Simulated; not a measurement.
# SrZrO₃, one structure, two calculations

Cell: a Materials Project structure (computed, not necessarily an observed phase).

```cif
data_SrZrO3
_symmetry_space_group_name_H-M 'Cmcm'
_symmetry_Int_Tables_number 63
_cell_length_a 8.1781
_cell_length_b 8.2686
_cell_length_c 8.2527
_cell_angle_alpha 90.000
_cell_angle_beta 90.000
_cell_angle_gamma 90.000
loop_
_atom_site_label
_atom_site_type_symbol
_atom_site_symmetry_multiplicity
_atom_site_Wyckoff_symbol
_atom_site_fract_x
_atom_site_fract_y
_atom_site_fract_z
Sr1 Sr 4 c 0.5000 0.5119 0.7500
Sr3 Sr 4 c 0.5000 0.0065 0.7500
Zr Zr 8 d 0.2500 0.7500 0.0000
O9 O 8 g 0.7049 0.7457 0.7500
O13 O 8 f 0.5000 0.2889 0.5431
O17 O 8 e 0.2918 0.0000 0.0000
```

One atom of each set is listed; the run and its k-mesh use a cell of 20 atoms with edges of 5.81, 5.81, 8.25 Å.

First run. The numbers come from a DFT calculation (PBE, plane waves and PAW, scalar-relativistic, 420 eV cutoff, Γ-centred 4×4×3 k-points, Fermi–Dirac smearing 0.02 eV).

```
site  V_zz (10²¹ V/m²)     η
 Sr1             -8.50  0.67
 Sr3             -3.11  0.99
  Zr             -0.86  0.10
  O9             -1.14  0.90
 O13              1.39  0.24
 O17             -1.33  0.39
```

Second run. The same atoms and settings, except that the functional is r2SCAN and the cutoff is 500 eV.

(1) Given the first result, estimate the second.

Answers

(1) 

```tsv
site	V_zz	η	change of V_zz
Sr1	-8.87	0.67	-0.37
Sr3	3.29	0.96	–
Zr	-0.92	0.15	-0.06
O9	-1.10	0.95	+0.04
O13	1.41	0.15	+0.02
O17	-1.30	0.38	+0.03
```

The largest change of V_zz along a kept axis is on Sr1, from -8.50 to -8.87. In per cent, |V_zz| changes by +4 on Sr, +7 on Zr, -3 to +1 on O (all sites that start above 0.5, bar those whose gradient vanishes or changes sign or whose main axis turns by over 40°). On Sr3 the largest principal value lies along another axis in the second run, so the two V_zz can't be compared directly.

Without spin–orbit coupling (the program notes it for Sr and Zr) the gradients can shift by some per cent, and by up to a factor of two, as the program warns.

Run times: of two timed runs behind this (inputs of 20 atoms), the shorter took 23 s of wall time and the longer 35 s, on one thread of Intel Xeon 6975P-C (Granite Rapids). Launch command: `dft run input.yaml --threads 1 --pin off --max-ram 2560MiB --backend cpu --events-out ev --progress --plain --runs-dir out`. The hosts were shared with other jobs. The program was a development build.
